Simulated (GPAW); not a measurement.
# Ti3Ni (Pm-3m) in GPAW: a series of runs, part 2 of 2

GPAW 26.7.0.

### 4 Relaxation of cell and atoms, PBEsol, collinear spin, ferromagnetic start, target pressure 5 GPa, at which the enthalpy is minimised

Contents of run.py:

```python
from ase import Atoms
from ase.filters import FrechetCellFilter
from ase.io import write
from ase.optimize import BFGS
from ase.units import GPa
from gpaw import GPAW, PW, setup_paths

setup_paths.insert(0, '.')

atoms = Atoms(['Ni', 'Ti', 'Ti', 'Ti'],
              cell=[[3.935175, 0.0, 0.0],
                    [0.0, 3.935175, 0.0],
                    [0.0, 0.0, 3.935175]],
              scaled_positions=[[0.0, 0.0, 0.0],
                                [0.5, 0.5, 0.0],
                                [0.5, 0.0, 0.5],
                                [0.0, 0.5, 0.5]],
              pbc=True)
atoms.set_initial_magnetic_moments([1.0, 1.0, 1.0, 1.0])

calc = GPAW(mode=PW(600),
            xc='PBEsol',
            kpts={'size': (5, 5, 5), 'gamma': True},
            occupations={'name': 'fermi-dirac', 'width': 0.05},
            nbands=47,
            convergence={'density': 1e-05, 'forces': 0.0001},
            maxiter=150,
            txt='gpaw.txt')
atoms.calc = calc
opt = BFGS(FrechetCellFilter(atoms, scalar_pressure=5 * GPa), trajectory='relax.traj', logfile='-')
done = opt.run(fmax=0.02, steps=60)
calc.write('gs.gpw')
write('result.traj', atoms)
print('Converged:', done)
print('Cell:', atoms.cell.cellpar().round(4))
print('Volume:', round(atoms.get_volume(), 4))
print(atoms.get_scaled_positions().round(5))
```

Potentials or basis: PAW data sets generated in the run's folder for this functional, pw.

The run is started by

```
gpaw-setup -f PBEsol Ni Ti
OMP_NUM_THREADS=1 python run.py
```

gpaw.txt:

```text
__  _  _
 | _ |_)|_||  |
 |__||  | ||/\| - 26.7.0

Input parameters:
  mode=PW(ecut=600.0),
  convergence={'density': 1e-05, 'forces': 0.0001},
  kpts=MonkhorstPack(size=(5, 5, 5), gamma=True),
  maxiter=150,
  nbands=47,
  occupations=Occupations(name='fermi-dirac', width=0.05),
  xc=XC(name='PBEsol')

Diagonalizing LCAO Hamiltonian
Converting LCAO to pw mode
   .---------.
  /|         |
 * |         |
 | |         |
 |Ti         |
 | .--Ti-----.
 |/    Ti   /
 Ni--------*

Atoms  # Å, Bohr magnetons
|   | symbol |        x |        y |        z |    initial magnetic moments |
|---|--------|----------|----------|----------|-----------------------------|
| 0 |     Ni | 0.000000 | 0.000000 | 0.000000 | ( 0.0000,  0.0000,  1.0000) |
| 1 |     Ti | 1.967588 | 1.967588 | 0.000000 | ( 0.0000,  0.0000,  1.0000) |
| 2 |     Ti | 1.967588 | 0.000000 | 1.967588 | ( 0.0000,  0.0000,  1.0000) |
| 3 |     Ti | 0.000000 | 1.967588 | 1.967588 | ( 0.0000,  0.0000,  1.0000) |

Unit cell  # Å
| periodic |        x |        y |        z |  lengths |    angles |
|----------|----------|----------|----------|----------|-----------|
|      yes | 3.935175 | 0.000000 | 0.000000 | 3.935175 | 90.000000 |
|      yes | 0.000000 | 3.935175 | 0.000000 | 3.935175 | 90.000000 |
|      yes | 0.000000 | 0.000000 | 3.935175 | 3.935175 | 90.000000 |

Number of symmetries: 48
Symmetry operations  # r_c * U_cc + t_c -> r_c
|    | kind |            matrix            |
|----|------|------------------------------|
[... 857 lines left out ...]
|----------|----------|----------|
|  0.00000 |  0.00000 |  0.00000 |  # Ni   0
| -0.00000 | -0.00000 | -0.00000 |  # Ti   1
|  0.00000 |  0.00000 | -0.00000 |  # Ti   2
| -0.00000 |  0.00000 |  0.00000 |  # Ti   3

Interpolating wave functions to new cell

         Ti
            Ti
              Ti
       Ni

Atoms  # Å, Bohr magnetons
|   | symbol |        x |         y |         z |    initial magnetic moments |
|---|--------|----------|-----------|-----------|-----------------------------|
| 0 |     Ni | 0.000000 | -0.000000 | -0.000000 | ( 0.0000,  0.0000,  0.0000) |
| 1 |     Ti | 1.921964 |  1.921964 | -0.000000 | ( 0.0000,  0.0000,  0.0000) |
| 2 |     Ti | 1.921964 |  0.000000 |  1.921964 | ( 0.0000,  0.0000,  0.0000) |
| 3 |     Ti | 0.000000 |  1.921964 |  1.921964 | ( 0.0000,  0.0000,  0.0000) |

Unit cell  # Å
| periodic |         x |         y |         z |  lengths |    angles |
|----------|-----------|-----------|-----------|----------|-----------|
|      yes |  3.843928 | -0.000000 | -0.000000 | 3.843928 | 90.000000 |
|      yes | -0.000000 |  3.843928 |  0.000000 | 3.843928 | 90.000000 |
|      yes |  0.000000 |  0.000000 |  3.843928 | 3.843928 | 90.000000 |

Number of symmetries: 48
Symmetry operations  # r_c * U_cc + t_c -> r_c
|    | kind |            matrix            |
|----|------|------------------------------|
|  0 |  E   |  1, 0, 0,  0, 1, 0,  0, 0, 1 |
|  1 |  σ   |  1, 0, 0,  0, 1, 0,  0, 0,-1 |
|  2 |  σ   |  1, 0, 0,  0, 0, 1,  0, 1, 0 |
|  3 |  C4  |  1, 0, 0,  0, 0, 1,  0,-1, 0 |
|  4 |  C4  |  1, 0, 0,  0, 0,-1,  0, 1, 0 |
|  5 |  σ   |  1, 0, 0,  0, 0,-1,  0,-1, 0 |
|  6 |  σ   |  1, 0, 0,  0,-1, 0,  0, 0, 1 |
|  7 |  C2  |  1, 0, 0,  0,-1, 0,  0, 0,-1 |
|  8 |  σ   |  0, 1, 0,  1, 0, 0,  0, 0, 1 |
[... 239 lines left out ...]
No gap
No difference between direct/indirect transitions

Stress tensor  # eV/Ang^3
|         x |         y |         z |
|-----------|-----------|-----------|
| -0.031025 |  0.000000 |  0.000000 |
|  0.000000 | -0.031025 |  0.000000 |
|  0.000000 |  0.000000 | -0.031025 |

Forces  # eV/Ang
|        x |       y |        z |
|----------|---------|----------|
|  0.00000 | 0.00000 | -0.00000 |  # Ni   0
|  0.00000 | 0.00000 |  0.00000 |  # Ti   1
|  0.00000 | 0.00000 |  0.00000 |  # Ti   2
| -0.00000 | 0.00000 |  0.00000 |  # Ti   3

# Writing to gs.gpw (mode='')
```

It took 1.8 min on 1 thread of Intel Xeon 6975P-C (Granite Rapids), shared host; peak memory 0.24 GiB.

What came out:

* Free energy: -29.8333 eV
* Relaxed volume: 14.20 Å³/atom
* Relaxed cell: a = 3.844 Å, b = 3.844 Å, c = 3.844 Å, α = 90.00°, β = 90.00°, γ = 90.00°
* Space group after relaxing (to 0.05 Å): Pm-3m (No. 221)
* Energy change on relaxing (the enthalpy is what falls): +3.7 meV/atom
* Ionic steps: 4
* Pressure after relaxing: 5.0 GPa
* Band gap on the k mesh: none (metal or under the smearing width)
* Net moment: 0.00 μB per cell

Step by step:
| step | energy change (eV) | largest force (eV/Å) | pressure (GPa) | volume (Å³) |
| --- | --- | --- | --- | --- |
| 1 | 0.0000 | 0.0000 | -4.89 | 60.94 |
| 2 | -0.0135 | 0.0000 | -3.64 | 60.33 |
| 3 | 0.0232 | 0.0000 | 5.60 | 56.57 |
| 4 | 0.0148 | 0.0000 | 4.97 | 56.80 |

Final structure:
```yaml
crystal:
  lattice:
    - [3.84393, 0.00000, 0.00000]
    - [0.00000, 3.84393, 0.00000]
    - [0.00000, 0.00000, 3.84393]
  atoms:
    - { symbol: Ni, position: [0.00000, 0.00000, 0.00000] }
    - { symbol: Ti, position: [0.50000, 0.50000, 0.00000] }
    - { symbol: Ti, position: [0.50000, 0.00000, 0.50000] }
    - { symbol: Ti, position: [0.00000, 0.50000, 0.50000] }
```

Caveat: each step starts from the last one's moments, so a moment once lost doesn't come back; the stock nickel data set gives pressures a few GPa off other programs; the real-space grid changes only in steps as the cell moves.

### 5 Overview

| cell | target pressure | gap on the mesh (eV) | pressure (GPa) | moment (μB) |
| --- | --- | --- | --- | --- |
| relaxed | - | none | 0.2 | 0.00 |
| relaxed to 2 GPa | 2 GPa | none | 2.0 | 0.00 |
| relaxed to 5 GPa | 5 GPa | none | 5.0 | 0.00 |

Alike in all rows: task relaxation of cell and atoms; level PBEsol; potentials or basis PAW data sets generated in the run's folder for this functional, pw; spin collinear, ferromagnetic start; k mesh 5 × 5 × 5; cutoff (eV) 600; smearing fermi-dirac 0.05 eV.

Caveats: each step starts from the last one's moments, so a moment once lost doesn't come back; the stock nickel data set gives pressures a few GPa off other programs; the real-space grid changes only in steps as the cell moves.

Absolute energies hang on the potentials; compare differences alone.
